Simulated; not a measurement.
Input for the program (plane-wave DFT, PAW):

```yaml
crystal:
  lattice:
    - [1.5120924311, -2.2343707009, 0.0]
    - [1.5120924311, 2.2343707009, 0.0]
    - [0.0, 0.0, 4.443822165]
  atoms:
    - { symbol: Zn, position: [0.5, 0.5, 0.5] }
    - { symbol: Ag, position: [0.0, 0.0, 0.0] }
basis:
  ecutwfc: 500
kpoints:
  mp_grid: { grid: [16, 16, 10] }
hamiltonian:
  xc: r2scan
scf:
  occupations: { method: gaussian, width: 0.1 }
output:
  forces: true
  stress: true
  eigenvalues: true
```

Command:
```bash
dft run input.yaml --threads 1 --pin off --max-ram 1331MiB --backend cpu --events-out ev --progress --plain --runs-dir out
```

All numbers below come from DFT r2SCAN, scalar-relativistic, plane waves, PAW.

Part of what the program printed, abridged (iterations and final results):

```
SCF iter   1: F=—  HF=-10929.585635 eV  |F-HF|=—  |Δ(HF+E_count)|=         —  Δρ=1.71e-2  dr2=5.17e-2  dr2_τ=2.13e-3  ethr=1.77e-3  ⟨swp⟩=5.1  Hψ=37362  notcnv=0
SCF iter   2: F=—  HF=-10929.574340 eV  |F-HF|=—  |Δ(HF+E_count)|=   1.13e-2  Δρ=4.32e-3  dr2=3.92e-3  dr2_τ=5.98e-4  ethr=1.67e-4  ⟨swp⟩=2.0  Hψ=19089  notcnv=0  defer=178
SCF iter   3: F=—  HF=-10929.573274 eV  |F-HF|=—  |Δ(HF+E_count)|=   1.07e-3  Δρ=3.52e-3  dr2=2.15e-3  dr2_τ=1.63e-4  ethr=1.26e-5  ⟨swp⟩=2.0  Hψ=14395  notcnv=0  defer=178
SCF iter   4: F=—  HF=-10929.573189 eV  |F-HF|=—  |Δ(HF+E_count)|=   8.47e-5  Δρ=1.89e-3  dr2=1.43e-3  dr2_τ=4.46e-5  ethr=6.93e-6  ⟨swp⟩=2.1  Hψ=14413  notcnv=0  defer=178
SCF iter   5: F=—  HF=-10929.572840 eV  |F-HF|=—  |Δ(HF+E_count)|=   3.49e-4  Δρ=3.94e-4  dr2=4.58e-5  dr2_τ=8.27e-7  ethr=4.63e-6  ⟨swp⟩=1.5  Hψ=12292  notcnv=0  defer=178
SCF iter   6: F=—  HF=-10929.572848 eV  |F-HF|=—  |Δ(HF+E_count)|=   8.52e-6  Δρ=1.02e-4  dr2=2.82e-6  dr2_τ=1.44e-7  ethr=1.48e-7  ⟨swp⟩=2.2  Hψ=14479  notcnv=0  defer=178
SCF iter   7: F=-10929.572849 eV  HF=-10929.572849 eV  |F-HF|=1.53e-8  |Δ(HF+E_count)|=   8.29e-7  Δρ=1.97e-5  dr2=7.10e-8  dr2_τ=1.45e-9  ethr=3.23e-10  ⟨swp⟩=5.7  Hψ=44877  notcnv=0
SCF 1 converged in 7 iterations: F = -10929.572849 eV  dr2 = 7.10e-8
SCF converged after 7 iterations
Free energy (F): -10929.572849 eV
Harris-Foulkes:  -10929.572849 eV  (|F-HF|=1.53e-8)
Internal energy: -10929.571140 eV  (E = F + TS)
E sigma→0 (E₀):  -10929.571995 eV
Entropy (-TS):   -0.001709 eV (-0.854 meV/atom)
Fermi energy:    15.811997 eV
--- Per-component energies (eV) ---
  E_band       = -192.956379
  E_kinetic    = 659.620191
  E_local      = -3737.669274  (includes V_loc(G=0)·N_el)
  E_nonlocal   = 694.964385
  E_hartree    = 1659.032917
  E_xc         = -303.862816
  E_vxc        = -319.108399  (∫ρ·V_xc dr)
  E_paw        = -5768.542129  (= ΣΔE_a)
  E_vpaw       = -831.080544  (= ΣTr[D̂ρ^β])
  E_aug_tail   = 0.000006  (compensation charges beyond the density's cutoff)
  E_vtau       = 22.271437  (kinetic-family band-sum trace: ∫τ·v_τ [+ j·A + Jᵃ·Aᵃ] dr)
  E_ewald      = -4132.422491
  E_core_change = -0.691929  (= ΣΔE_core)
  E_smearing   = -0.001709  (= −TS)
--- Forces (eV/Å), atoms counted from 1 ---
  atom   1  Zn     0.00000000     0.00000000     0.00000000
  atom   2  Ag     0.00000000     0.00000000     0.00000000
--- Stress (GPa, compression-positive) ---
        6.660547       0.000000       0.000000
        0.000000       8.132672       0.000000
        0.000000       0.000000       2.865574
  P = ⅓ Tr σ = 5.8863 GPa (58.863 kbar)
--- Band table (eV; the first three rows and the last of 438) ---
  k-point 0: bands = ["-79.5020", "-42.1341", "-42.0193", "-41.9572", "5.6040", "7.3612", "7.6770", "8.0967", "8.1183", "8.3702", "9.1308", "9.4914", "11.0559", "11.4242", "11.5585", "13.8982", "17.7724", "30.0410", "30.0438", "34.3170"]
  k-point 1: bands = ["-79.5020", "-42.1342", "-42.0194", "-41.9572", "5.6884", "7.3774", "7.6800", "8.1109", "8.1248", "8.3698", "9.1053", "9.4876", "11.0506", "11.3984", "11.5569", "13.2994", "18.5269", "30.1404", "30.1802", "34.1646"]
  k-point 2: bands = ["-79.5020", "-42.1343", "-42.0194", "-41.9572", "5.9327", "7.4266", "7.6880", "8.1431", "8.1491", "8.3689", "9.0263", "9.4776", "11.0354", "11.3302", "11.5526", "12.1661", "20.1356", "30.4279", "30.5834", "32.9662"]
  k-point 437: bands = ["-79.4702", "-42.2100", "-42.1157", "-42.0983", "7.4288", "7.6833", "8.0566", "8.2393", "8.5074", "8.6527", "8.9833", "10.4184", "10.9921", "12.5497", "16.5397", "16.7332", "17.7158", "20.1486", "24.7549", "26.8027"]
```

Self-consistency was reached.

Time: 54 s on 1 thread of Arm Neoverse N1, with other jobs on the host, peak memory 0.6 GiB.